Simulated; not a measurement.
Before relaxation, (110) slab as cut from the bulk (LiAg, Pm-3m (No. 221), (1 1 0) face):

```xyz
10
Lattice="3.1794 0.0000 0.0000 0.0000 4.4963 0.0000 0.0000 0.0000 23.9926" Properties=species:S:1:pos:R:3 pbc="T T T"
Li    0.0000    2.2482    7.5000
Ag    1.5897    0.0000    7.5000
Li    0.0000    0.0000    9.7482
Ag    1.5897    2.2482    9.7482
Li    0.0000    2.2482   11.9963
Ag    1.5897    0.0000   11.9963
Li    0.0000    0.0000   14.2445
Ag    1.5897    2.2482   14.2445
Li    0.0000    2.2482   16.4926
Ag    1.5897    0.0000   16.4926
```

All numbers below come from DFT PBE, scalar-relativistic, plane waves, PAW. Cutoff 420 eV; k points 11×8×1 on the computed 10-atom cell (Γ-centred); Gaussian smearing, width 0.10 eV; no spin polarisation. A dipole correction removes the field between periodic images along c.

All atoms are free. The cell is fixed. Force threshold 0.02 eV/Å.

Task: Where does it end?

Result: The energy falls by 0.055 eV in 4 steps, to:

```yaml
crystal:
  lattice:
    - [3.17937, 0.00000, 0.00000]
    - [0.00000, 4.49630, 0.00000]
    - [0.00000, 0.00000, 23.99261]
  atoms:
    - { symbol: Li, position: [0.00000, 0.50000, 0.30703] }
    - { symbol: Ag, position: [0.50000, 0.00000, 0.31917] }
    - { symbol: Li, position: [0.00000, 0.00000, 0.40759] }
    - { symbol: Ag, position: [0.50000, 0.50000, 0.40447] }
    - { symbol: Li, position: [0.00000, 0.50000, 0.50000] }
    - { symbol: Ag, position: [0.50000, 0.00000, 0.50000] }
    - { symbol: Li, position: [0.00000, 0.00000, 0.59241] }
    - { symbol: Ag, position: [0.50000, 0.50000, 0.59553] }
    - { symbol: Li, position: [0.00000, 0.50000, 0.69297] }
    - { symbol: Ag, position: [0.50000, 0.00000, 0.68083] }
```

Wall time of the runs: PBE cell relaxation (2 atoms), 2.8 s on 2 threads of Intel Xeon 6975P-C (Granite Rapids); PBE relaxation (10 atoms), 4.8 min on one thread (processor not recorded). The times give a sense of scale, and aren't a controlled comparison. Some hosts were shared, and the program was a development build.
